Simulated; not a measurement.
Crystal: TaAl3.

```
CELL_PARAMETERS angstrom
-1.92060 1.92060 4.27010
1.92060 -1.92060 4.27010
1.92060 1.92060 -4.27010
ATOMIC_POSITIONS crystal
Ta 0.50000 0.50000 0.00000
Al 0.25000 0.75000 0.50000
Al 0.75000 0.25000 0.50000
Al 0.00000 0.00000 0.00000
```

Base run:

* Program: an electronic-structure code
* Functional: r2SCAN
* Potentials or basis: built-in PAW
* Cutoff: 500 eV (not typed: the program's choice for these potentials)
* k mesh: 10 × 10 × 10
* Occupations: gaussian, width 0.05 eV
* Spin: no spin polarisation

Its results: band gap on the k mesh none (metal or under the smearing width); pressure -1.0 GPa.

**Question.** The run is repeated on the same cell with these changes: functional from r2SCAN to PBE; cutoff from 500 eV (not typed: the program's choice for these potentials) to 420 eV (not typed: the program's choice for these potentials); occupations from gaussian, width 0.05 eV to gaussian, width 0.1 eV. What comes out?

**Answer.** Band gap on the k mesh none (metal or under the smearing width); pressure 1.6 GPa.

Caveats: the PAW data sets come from PBE, with cores solved anew for the run's functional, which leaves a small shift of forces and pressure (some runs).

Timing: of two timed runs behind this (inputs of 4 atoms), the shorter took 2.2 s of wall time and the longer 7.8 s, on 2 threads of Arm Neoverse V2. Among them: PBE single point, 2.2 s. The hosts were shared, so the times are rough. The program was a development build.
